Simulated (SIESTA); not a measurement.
Crystal: TiO.

```
Ti O
1.0
     3.03100    0.00000    0.00000
    -1.51550    2.62492    0.00000
     0.00000    0.00000    3.23770
Ti O
1 1
Direct
  0.66667 0.33333 0.00000
  0.00000 0.00000 0.50000
```

| Item | Value |
| --- | --- |
| Program | SIESTA 5.4.2 |
| Task | relaxation of cell and atoms |
| Functional | PBEsol |
| Potentials or basis | PseudoDojo 0.4 standard (PBEsol files) |
| Basis | DZP (energy shift 0.003 Ry; two zetas on semicore shells) |
| Grid cutoff | 1200 Ry |
| Energy shift | 0.003 Ry |
| k mesh | 8 × 8 × 6 |
| Occupations | fermi-dirac, width 0.05 eV |
| Spin | no spin polarisation |

At the start: pressure -40.1 GPa; volume 12.88 Å³/atom.

Question: Where does the relaxation end?

Answer: Over 19 steps the energy falls by 601.4 meV/atom and the volume is 9.48 Å³/atom (-26.4 %); space group P-6m2 (No. 187, to 0.05 Å).

The path:
```
step  energy change (eV)  largest force (eV/Å)  pressure (GPa)  volume (Å³)
   1              0.0000                0.0000          -40.11        25.76
   2             -0.1074                0.0000          -39.48        25.35
   3              0.1305                0.0000          120.24        14.66
   4              5.1071                0.0000          -31.73        45.77
   5              4.4173                0.0000          -34.22        42.61
   6              2.3551                0.0000          248.33        12.78
   7              2.1741                0.0000          -41.17        33.63
   8              1.7602                0.0000          215.39        13.17
   9             -0.8727                0.0000          -28.05        22.05
  10             -0.7026                0.0000           62.31        16.09
  11             -0.9320                0.0000           42.54        16.76
  12             -1.0082                0.0000           34.82        17.06
  13             -1.1027                0.0000           23.56        17.57
  14             -1.2010                0.0000            2.73        18.77
  15             -1.2027                0.0000            0.50        18.93
  16             -1.2028                0.0000           -0.30        18.98
  17             -1.2028                0.0000            0.12        18.95
  18             -1.2028                0.0000           -0.06        18.97
  19             -1.2028                0.0000            0.01        18.96
```

Final structure:
```yaml
crystal:
  lattice:
    - [2.79495, 0.00000, 0.00000]
    - [-1.39748, 2.42049, 0.00000]
    - [0.00000, 0.00000, 2.80297]
  atoms:
    - { symbol: Ti, position: [0.66667, 0.33333, 0.00000] }
    - { symbol: O, position: [0.00000, 0.00000, 0.50000] }
```

Caveat: the volume moved by over 15 %; the volume moved by -26 % from the deposited cell, more than functionals usually miss; the basis of atomic orbitals isn't converged, which shifts pressures, moduli and gaps.

Time and hardware: the PBEsol cell relaxation behind this (2 atoms in its input) took 17 min of wall time on one thread of AMD EPYC 9R45 (Zen 5). Launch command: `siesta TiO.fdf > TiO.out 2>&1`. The host was shared with other jobs.
